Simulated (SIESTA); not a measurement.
ThIr2:

```
Th Ir
1.0
     0.00000    3.82100    3.82100
     3.82100    0.00000    3.82100
     3.82100    3.82100    0.00000
Th Ir
2 4
Direct
  0.75000 0.75000 0.75000
  0.50000 0.50000 0.50000
  0.12500 0.62500 0.12500
  0.12500 0.12500 0.62500
  0.62500 0.12500 0.12500
  0.12500 0.12500 0.12500
```

| Item | Value |
| --- | --- |
| Program | SIESTA 5.4.2 |
| Task | relaxation of cell and atoms |
| Functional | PBE |
| Potentials or basis | PseudoDojo 0.4 standard with unnamed-code NC actinides (PBE files) |
| Basis | TZP (energy shift 0.003 Ry; radii capped at 9.5 bohr) |
| Grid cutoff | 800 Ry |
| Energy shift | 0.003 Ry |
| k mesh | 6 × 6 × 6 |
| Occupations | fermi-dirac, width 0.05 eV |
| Spin | no spin polarisation |

At the start: pressure 21.3 GPa; volume 18.60 Å³/atom.

Q: Where does the relaxation end?

A: Over 6 steps the energy falls by 95.8 meV/atom and the volume is 20.14 Å³/atom (+8.3 %); space group Fd-3m (No. 227, to 0.05 Å).

The path:
| step | energy change (eV) | largest force (eV/Å) | pressure (GPa) | volume (Å³) |
| --- | --- | --- | --- | --- |
| 1 | 0.0000 | 0.0000 | 21.33 | 111.57 |
| 2 | -0.3911 | 0.0000 | 11.61 | 115.48 |
| 3 | -0.5675 | 0.0001 | -1.88 | 121.93 |
| 4 | -0.5745 | 0.0001 | -0.20 | 120.97 |
| 5 | -0.2258 | 0.2426 | -9.81 | 128.10 |
| 6 | -0.5746 | 0.0134 | 0.04 | 120.86 |

Final structure:
```
CELL_PARAMETERS angstrom
-0.00176 3.92334 3.92334
3.92334 -0.00176 3.92334
3.92334 3.92334 -0.00176
ATOMIC_POSITIONS crystal
Th 0.75005 0.75005 0.75005
Th 0.49995 0.49995 0.49995
Ir 0.12500 0.62500 0.12500
Ir 0.12500 0.12500 0.62500
Ir 0.62500 0.12500 0.12500
Ir 0.12500 0.12500 0.12500
```

Caveat: semicore shells carry a single zeta, which can move pressures by several GPa and volumes by a few percent; the basis of atomic orbitals isn't converged, which shifts pressures, moduli and gaps; the run breaks the cell's symmetry a little.

Cost: the PBE cell relaxation behind this (6 atoms in its input) needed 36 min of wall time on one thread of Arm Neoverse V1. Launch command: `siesta ThIr2.fdf > ThIr2.out 2>&1`. The host was shared, so the time is rough.
